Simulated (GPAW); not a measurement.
# MoSe2 (P6_3/mmc) in GPAW: further runs

One crystal, MoSe2, is run at these levels: PW91+D3(BJ)+ATM, PBEsol, r2SCAN+U; tasks: elastic constants, Fermi surface, energy-loss spectrum.

Everything below comes from runs of GPAW 26.7.0. Logs are shortened: lines on timing, memory, paths and dates and some standing lists are left out, and cuts for length are marked. The log counts tension as positive stress, the text compression.

## 1. Starting point

Symmetry: P6_3/mmc, No. 194, hexagonal system. The conventional cell has a = 3.288 Å, b = 3.288 Å, c = 12.900 Å, α = 90.00°, β = 90.00°, γ = 120.00°. Around Mo (site symmetry -6m2) lie 6 Se at 2.49 Å. Se (site symmetry 3m) has 3 Mo at 2.49 Å as nearest neighbours.

## 2. Elastic constants, PW91+D3(BJ)+ATM, 20.13 Å³/atom

Contents of run.py:

```python
import json
import numpy as np
import spglib
from ase import Atoms
from ase.calculators.mixing import SumCalculator
from ase.constraints import FixSymmetry
from ase.filters import FrechetCellFilter
from ase.io import write
from ase.optimize import BFGS
from ase.stress import full_3x3_to_voigt_6_stress, voigt_6_to_full_3x3_strain, voigt_6_to_full_3x3_stress
from ase.units import GPa
from dftd3.ase import DFTD3
from gpaw import GPAW, PW, setup_paths

setup_paths.insert(0, '.')

atoms = Atoms(['Mo', 'Mo', 'Se', 'Se', 'Se', 'Se'],
              cell=[[3.288, 0.0, 0.0],
                    [-1.644, 2.8474915276, 0.0],
                    [0.0, 0.0, 12.9]],
              scaled_positions=[[0.6666666667, 0.3333333333, 0.75],
                                [0.3333333333, 0.6666666667, 0.25],
                                [0.6666666667, 0.3333333333, 0.375],
                                [0.3333333333, 0.6666666667, 0.875],
                                [0.6666666667, 0.3333333333, 0.125],
                                [0.3333333333, 0.6666666667, 0.625]],
              pbc=True)

calc = GPAW(mode=PW(600),
            xc='GGA_X_PW91+GGA_C_PW91',
            kpts={'size': (9, 9, 2), 'gamma': True},
            occupations={'name': 'fermi-dirac', 'width': 0.05},
            nbands=46,
            convergence={'density': 1e-06, 'forces': 0.0001, 'eigenstates': 1e-09},
            maxiter=150,
            txt='gpaw.txt')
atoms.calc = SumCalculator([calc, DFTD3(damping='d3bj', params_tweaks=dict(method='pw91', atm=True))])
atoms.set_constraint(FixSymmetry(atoms))
BFGS(FrechetCellFilter(atoms), trajectory='relax.traj', logfile='-').run(fmax=0.005, steps=40)
atoms.set_constraint()
energy = atoms.get_potential_energy()
forces = atoms.get_forces()
stress = atoms.get_stress()
calc.write('gs.gpw')
write('result.traj', atoms)
print('Cell:', atoms.cell.cellpar().round(4))
print(atoms.get_scaled_positions().round(5))

gpts = tuple(int(n) for n in calc.get_number_of_grid_points())
cell = atoms.cell[:].T
dataset = spglib.get_symmetry((atoms.cell[:], atoms.get_scaled_positions(), atoms.numbers), symprec=1e-4)
rotations = [cell @ w @ np.linalg.inv(cell) for w in dataset['rotations']]
strains, clamped, relaxed = [], [], []
for v in [0, 2, 3]:
    for e in (-0.005, 0.005):
        voigt = np.zeros(6)
        voigt[v] = e
        F = voigt_6_to_full_3x3_strain(voigt)
        a = atoms.copy()
        a.set_cell(atoms.cell[:] @ F, scale_atoms=True)
        c = GPAW(mode=PW(600),
                 xc='GGA_X_PW91+GGA_C_PW91',
                 kpts={'size': (9, 9, 2), 'gamma': True},
                 occupations={'name': 'fermi-dirac', 'width': 0.05},
                 nbands=46,
                 convergence={'density': 1e-06, 'forces': 0.0001, 'eigenstates': 1e-09},
                 maxiter=150,
                 gpts=gpts,
                 txt=f'strain-{v}{e:+.3f}.txt')
        a.calc = SumCalculator([c, DFTD3(damping='d3bj', params_tweaks=dict(method='pw91', atm=True))])
        s0 = s1 = a.get_stress() - stress
        BFGS(a, logfile=None).run(fmax=0.003, steps=25)
        s1 = a.get_stress() - stress
        print(v, e, 'clamped', (s0 / GPa).round(3), 'relaxed', (s1 / GPa).round(3), flush=True)
        for R in rotations:  # images under the point group
            eps = R @ (F - np.eye(3)) @ R.T
            strains.append(full_3x3_to_voigt_6_stress(eps) * [1, 1, 1, 2, 2, 2])
            for s, rows in ((s0, clamped), (s1, relaxed)):
                rows.append(full_3x3_to_voigt_6_stress(R @ voigt_6_to_full_3x3_stress(s) @ R.T))

C0, C = (np.linalg.lstsq(np.array(strains), np.array(s), rcond=None)[0].T / GPa for s in (clamped, relaxed))
print('Clamped-ion Cij (GPa):')
print(C0.round(1))
print('Relaxed-ion Cij (GPa):')
print(C.round(1))
json.dump({'clamped': C0.tolist(), 'relaxed': C.tolist()}, open('elastic.json', 'w'))
```

Potentials or basis: PAW data sets generated in the run's folder for this functional, pw.

The run is started by

```
gpaw-setup -f GGA_X_PW91+GGA_C_PW91 Mo Se
OMP_NUM_THREADS=1 python run.py
```

gpaw.txt:

```text
__  _  _
 | _ |_)|_||  |
 |__||  | ||/\| - 26.7.0

Input parameters:
  mode=PW(ecut=600.0),
  convergence={'density': 1e-06, 'forces': 0.0001, 'eigenstates': 1e-09},
  kpts=MonkhorstPack(size=(9, 9, 2), gamma=True),
  maxiter=150,
  nbands=46,
  occupations=Occupations(name='fermi-dirac', width=0.05),
  xc=XC(name='GGA_X_PW91+GGA_C_PW91')

Diagonalizing LCAO Hamiltonian
Converting LCAO to pw mode

        Se

           Mo

        Se
[... 7 lines left out ...]
Atoms  # Å, Bohr magnetons
|   | symbol |        x |        y |         z |    initial magnetic moments |
|---|--------|----------|----------|-----------|-----------------------------|
| 0 |     Mo | 1.644000 | 0.949164 |  9.675000 | ( 0.0000,  0.0000,  0.0000) |
| 1 |     Mo | 0.000000 | 1.898328 |  3.225000 | ( 0.0000,  0.0000,  0.0000) |
| 2 |     Se | 1.644000 | 0.949164 |  4.837500 | ( 0.0000,  0.0000,  0.0000) |
| 3 |     Se | 0.000000 | 1.898328 | 11.287500 | ( 0.0000,  0.0000,  0.0000) |
| 4 |     Se | 1.644000 | 0.949164 |  1.612500 | ( 0.0000,  0.0000,  0.0000) |
| 5 |     Se | 0.000000 | 1.898328 |  8.062500 | ( 0.0000,  0.0000,  0.0000) |

Unit cell  # Å
| periodic |         x |        y |         z |   lengths |     angles |
|----------|-----------|----------|-----------|-----------|------------|
|      yes |  3.288000 | 0.000000 |  0.000000 |  3.288000 |  90.000000 |
|      yes | -1.644000 | 2.847492 |  0.000000 |  3.288000 |  90.000000 |
|      yes |  0.000000 | 0.000000 | 12.900000 | 12.900000 | 120.000000 |

Number of symmetries: 12
Symmetry operations  # r_c * U_cc + t_c -> r_c
|    | kind |            matrix            |
|----|------|------------------------------|
|  0 |  σ   |  1, 1, 0,  0,-1, 0,  0, 0, 1 |
|  1 |  S6  |  1, 1, 0, -1, 0, 0,  0, 0,-1 |
|  2 |  E   |  1, 0, 0,  0, 1, 0,  0, 0, 1 |
|  3 |  C2  |  1, 0, 0, -1,-1, 0,  0, 0,-1 |
|  4 |  C2  |  0, 1, 0,  1, 0, 0,  0, 0,-1 |
|  5 |  C3  |  0, 1, 0, -1,-1, 0,  0, 0, 1 |
|  6 |  S6  |  0,-1, 0,  1, 1, 0,  0, 0,-1 |
|  7 |  σ   |  0,-1, 0, -1, 0, 0,  0, 0, 1 |
|  8 |  σ   | -1, 0, 0,  1, 1, 0,  0, 0, 1 |
[... 132 lines left out ...]
SCF iterations
|iter     | |      energy | eigst |  dens |force |
|---------|-|-------------|-------|-------|------|
|iter:   1| |  -42.389149 | +0.47 |       |      |
|iter:   2| |  -41.849393 | -1.43 | -1.04 |      |
|iter:   3| |  -40.594211 | -1.40 | -1.11 |      |
|iter:   4| |  -40.448926 | -2.01 | -1.44 |      |
|iter:   5| |  -40.449040 | -2.79 | -1.82 |      |
|iter:   6| |  -40.485563 | -3.02 | -2.08 |      |
|iter:   7| |  -40.438697 | -3.28 | -2.04 |      |
|iter:   8| |  -40.438729 | -5.18 | -3.08 |      |
|iter:   9| |  -40.438736c| -5.98 | -3.47 |      |
|iter:  10| |  -40.438736c| -7.31 | -4.35 |      |
|iter:  11| |  -40.438736c| -8.29 | -4.95 |      |
|iter:  12| |  -40.438736c| -9.14c| -5.54 |      |
|iter:  13| |  -40.438736c| -9.57c| -6.05c|      |
|iter:  14| |  -40.438736c|-10.07c| -6.77c|-4.74c|

Converged in 14 steps
Energy contributions relative to reference atoms: (reference = -484777.115081)

Energy contributions:
  Kinetic:          31.493982
  Coulomb:         -37.713540
  Zero:             -0.610763
  External:          0.000000
  Xc:              -33.608412
  Entropy:          -0.000007
  Spinorbit:         0.000000
  ----------------------------
  Free energy:     -40.438740
  Extrapolated:    -40.438736
[... 228 lines left out ...]
SCF iterations
|iter     | |      energy | eigst |  dens |force |
|---------|-|-------------|-------|-------|------|
|iter:   1| |  -41.226669 | -1.16 |       |      |
|iter:   2| |  -40.875708 | -2.75 | -1.35 |      |
|iter:   3| |  -40.564048 | -2.27 | -1.51 |      |
|iter:   4| |  -40.537515 | -3.42 | -1.98 |      |
|iter:   5| |  -40.526173 | -3.30 | -2.24 |      |
|iter:   6| |  -40.526111c| -5.11 | -2.80 |      |
|iter:   7| |  -40.526171c| -5.30 | -3.03 |      |
|iter:   8| |  -40.526118c| -5.89 | -3.45 |      |
|iter:   9| |  -40.526104c| -6.79 | -3.74 |      |
|iter:  10| |  -40.526104c| -8.00 | -4.54 |      |
|iter:  11| |  -40.526104c| -9.44c| -5.24 |      |
|iter:  12| |  -40.526104c| -9.91c| -5.89 |      |
|iter:  13| |  -40.526104c|-10.41c| -6.59c|      |
|iter:  14| |  -40.526104c|-10.78c| -7.24c|-5.55c|

Converged in 14 steps
Energy contributions relative to reference atoms: (reference = -484777.115081)

Energy contributions:
  Kinetic:          24.649847
  Coulomb:         -32.104647
  Zero:             -0.597043
  External:          0.000000
  Xc:              -32.474258
  Entropy:          -0.000005
  Spinorbit:         0.000000
  ----------------------------
  Free energy:     -40.526107
  Extrapolated:    -40.526104
[... 228 lines left out ...]
SCF iterations
|iter     | |      energy | eigst |  dens |force |
|---------|-|-------------|-------|-------|------|
|iter:   1| |  -42.745847 | -0.67 |       |      |
|iter:   2| |  -41.639581 | -2.28 | -1.10 |      |
|iter:   3| |  -40.711794 | -1.82 | -1.27 |      |
|iter:   4| |  -40.632274 | -2.95 | -1.72 |      |
|iter:   5| |  -40.595672 | -2.81 | -1.98 |      |
|iter:   6| |  -40.595447 | -4.52 | -2.55 |      |
|iter:   7| |  -40.595444c| -4.88 | -2.78 |      |
|iter:   8| |  -40.595497c| -5.73 | -3.51 |      |
|iter:   9| |  -40.595423c| -6.19 | -3.41 |      |
|iter:  10| |  -40.595422c| -7.40 | -4.19 |      |
|iter:  11| |  -40.595422c| -8.83 | -4.96 |      |
|iter:  12| |  -40.595422c| -9.34c| -5.59 |      |
|iter:  13| |  -40.595422c| -9.81c| -6.26c|      |
|iter:  14| |  -40.595422c|-10.19c| -6.97c|-5.18c|

Converged in 14 steps
Energy contributions relative to reference atoms: (reference = -484777.115081)

Energy contributions:
  Kinetic:          13.513305
  Coulomb:         -22.946942
  Zero:             -0.576302
  External:          0.000000
  Xc:              -30.585481
  Entropy:          -0.000005
  Spinorbit:         0.000000
  ----------------------------
  Free energy:     -40.595425
  Extrapolated:    -40.595422
[... 228 lines left out ...]
SCF iterations
|iter     | |      energy | eigst |  dens |force |
|---------|-|-------------|-------|-------|------|
|iter:   1| |  -40.605113 | -3.07 |       |      |
|iter:   2| |  -40.600701 | -4.68 | -2.30 |      |
|iter:   3| |  -40.597145c| -4.26 | -2.47 |      |
|iter:   4| |  -40.596767c| -5.29 | -2.91 |      |
|iter:   5| |  -40.596613c| -5.16 | -3.17 |      |
|iter:   6| |  -40.596612c| -7.06 | -3.74 |      |
|iter:   7| |  -40.596612c| -7.18 | -3.95 |      |
|iter:   8| |  -40.596612c| -8.56 | -4.79 |      |
|iter:   9| |  -40.596613c| -8.76 | -5.24 |      |
|iter:  10| |  -40.596612c| -9.04c| -4.82 |      |
|iter:  11| |  -40.596612c|-10.19c| -5.95 |      |
|iter:  12| |  -40.596612c|-10.72c| -6.36c|      |
|iter:  13| |  -40.596612c|-11.25c| -7.18c|-5.43c|

Converged in 13 steps
Energy contributions relative to reference atoms: (reference = -484777.115081)

Energy contributions:
  Kinetic:          12.807623
  Coulomb:         -22.365645
  Zero:             -0.575062
  External:          0.000000
  Xc:              -30.463527
  Entropy:          -0.000005
  Spinorbit:         0.000000
  ----------------------------
  Free energy:     -40.596615
  Extrapolated:    -40.596612
[... 176 lines left out ...]
      lmax: 2
    cutoffs:
      filter: 1.77  # [Å]
      core: 2.67  # [Å]
    projectors
    | kind |    occ | energy [eV] | rcut [Å] |
    |------|--------|-------------|----------|
    |   4s |  2.000 |     -17.350 |    0.847 |
    |   4p |  4.000 |      -6.562 |    1.005 |
    |    s |        |       9.861 |    0.847 |
    |    p |        |      20.650 |    1.005 |
    |    d |        |       0.000 |    0.847 |

    Using partial waves for Se as LCAO basis

[... cut ...]
0.599936c| -5.96 | -3.53 |      |
|iter:   6| |  -40.599935c| -7.89 | -4.12 |      |
|iter:   7| |  -40.599935c| -8.21 | -4.39 |      |
|iter:   8| |  -40.599935c| -9.14c| -5.01 |      |
|iter:   9| |  -40.599935c| -9.22c| -5.40 |      |
|iter:  10| |  -40.599935c| -9.17c| -5.08 |      |
|iter:  11| |  -40.599935c| -9.74c| -6.30c|      |
|iter:  12| |  -40.599935c|-10.62c| -6.90c|-4.89c|

Converged in 12 steps
Energy contributions relative to reference atoms: (reference = -484777.115081)

Energy contributions:
  Kinetic:          12.726568
  Coulomb:         -22.311977
  Zero:             -0.575034
  External:          0.000000
  Xc:              -30.439490
  Entropy:          -0.000004
  Spinorbit:         0.000000
  ----------------------------
  Free energy:     -40.599937
  Extrapolated:    -40.599935
[... 35 lines left out ...]
Stress tensor  # eV/Ang^3
|         x |         y |         z |
|-----------|-----------|-----------|
| -0.012649 | -0.000000 |  0.000000 |
| -0.000000 | -0.012649 | -0.000000 |
|  0.000000 | -0.000000 | -0.013079 |

Forces  # eV/Ang
|        x |       y |        z |
|----------|---------|----------|
|  0.00000 | 0.00000 | -0.00002 |  # Mo   0
| -0.00000 | 0.00000 |  0.00002 |  # Mo   1
|  0.00000 | 0.00000 | -0.00224 |  # Se   2
| -0.00000 | 0.00000 | -0.00223 |  # Se   3
|  0.00000 | 0.00000 |  0.00223 |  # Se   4
| -0.00000 | 0.00000 |  0.00224 |  # Se   5
[... 177 lines left out ...]
SCF iterations
|iter     | |      energy | eigst |  dens |force |
|---------|-|-------------|-------|-------|------|
|iter:   1| |  -40.601237 | -3.62 |       |      |
|iter:   2| |  -40.600782 | -5.39 | -2.83 |      |
|iter:   3| |  -40.600428c| -5.47 | -3.02 |      |
|iter:   4| |  -40.600394c| -6.37 | -3.37 |      |
|iter:   5| |  -40.600377c| -6.11 | -3.60 |      |
|iter:   6| |  -40.600376c| -7.92 | -4.16 |      |
|iter:   7| |  -40.600376c| -8.25 | -4.47 |      |
|iter:   8| |  -40.600376c| -8.83 | -5.03 |      |
|iter:   9| |  -40.600376c| -9.18c| -5.03 |      |
|iter:  10| |  -40.600376c| -9.71c| -5.49 |      |
|iter:  11| |  -40.600376c|-10.22c| -6.52c|      |
|iter:  12| |  -40.600376c|-10.78c| -7.07c|-5.04c|

Converged in 12 steps
Energy contributions relative to reference atoms: (reference = -484777.115081)

Energy contributions:
  Kinetic:          12.696283
  Coulomb:         -22.287692
  Zero:             -0.574978
  External:          0.000000
  Xc:              -30.433987
  Entropy:          -0.000004
  Spinorbit:         0.000000
  ----------------------------
  Free energy:     -40.600378
  Extrapolated:    -40.600376
[... 228 lines left out ...]
SCF iterations
|iter     | |      energy | eigst |  dens |force |
|---------|-|-------------|-------|-------|------|
|iter:   1| |  -40.600631 | -4.75 |       |      |
|iter:   2| |  -40.600620 | -6.68 | -3.64 |      |
|iter:   3| |  -40.600611c| -7.08 | -3.77 |      |
|iter:   4| |  -40.600609c| -7.95 | -4.02 |      |
|iter:   5| |  -40.600609c| -7.86 | -4.24 |      |
|iter:   6| |  -40.600608c| -8.90 | -4.86 |      |
|iter:   7| |  -40.600608c| -9.14c| -5.24 |      |
|iter:   8| |  -40.600608c| -9.21c| -5.66 |      |
|iter:   9| |  -40.600608c| -9.60c| -5.66 |      |
|iter:  10| |  -40.600608c|-10.12c| -6.49c|      |
|iter:  11| |  -40.600608c|-10.46c| -7.05c|-5.25c|

Converged in 11 steps
Energy contributions relative to reference atoms: (reference = -484777.115081)

Energy contributions:
  Kinetic:          12.639201
  Coulomb:         -22.241036
  Zero:             -0.574892
  External:          0.000000
  Xc:              -30.423880
  Entropy:          -0.000004
  Spinorbit:         0.000000
  ----------------------------
  Free energy:     -40.600611
  Extrapolated:    -40.600608
[... 42 lines left out ...]
Forces  # eV/Ang
|        x |        y |        z |
|----------|----------|----------|
| -0.00000 | -0.00000 | -0.00001 |  # Mo   0
|  0.00000 |  0.00000 |  0.00001 |  # Mo   1
| -0.00000 | -0.00000 | -0.00797 |  # Se   2
|  0.00000 |  0.00000 | -0.00796 |  # Se   3
|  0.00000 | -0.00000 |  0.00796 |  # Se   4
|  0.00000 |  0.00000 |  0.00797 |  # Se   5

# Writing to gs.gpw (mode='')
```

Run time: 63 min. Hardware: 1 thread of Intel Xeon Platinum 8488C (Sapphire Rapids), shared host; peak memory 1.2 GiB.

Results:

```yaml
Free_energy: -42.2915 eV
Relaxed_volume: 20.49 Å³/atom
Relaxed_cell: a = 3.301 Å, b = 3.301 Å, c = 13.030 Å, α = 90.00°, β = 90.00°, γ = 120.00°
Space_group_after_relaxing_to_0.05_Å: P6_3/mmc (No. 194)
Pressure_after_relaxing: 0.0 GPa
Band_gap_on_the_k_mesh: 0.94 eV, indirect (least direct gap 1.40 eV)
Voigt_bulk_modulus: 57 GPa
Bulk_modulus_Hill: 46 GPa
Shear_modulus_Hill: 33 GPa
Young's_modulus: 80 GPa
Poisson's_ratio_from_the_elastic_constants: 0.21
Dispersion_energy_per_atom: -0.282 eV
```

Caveat: the density grid can change from cell to cell, which puts small steps into energies and stress; an odd mesh through Γ misses points on the zone boundary, where band edges often lie.

(Continued in part 2 of 2.)
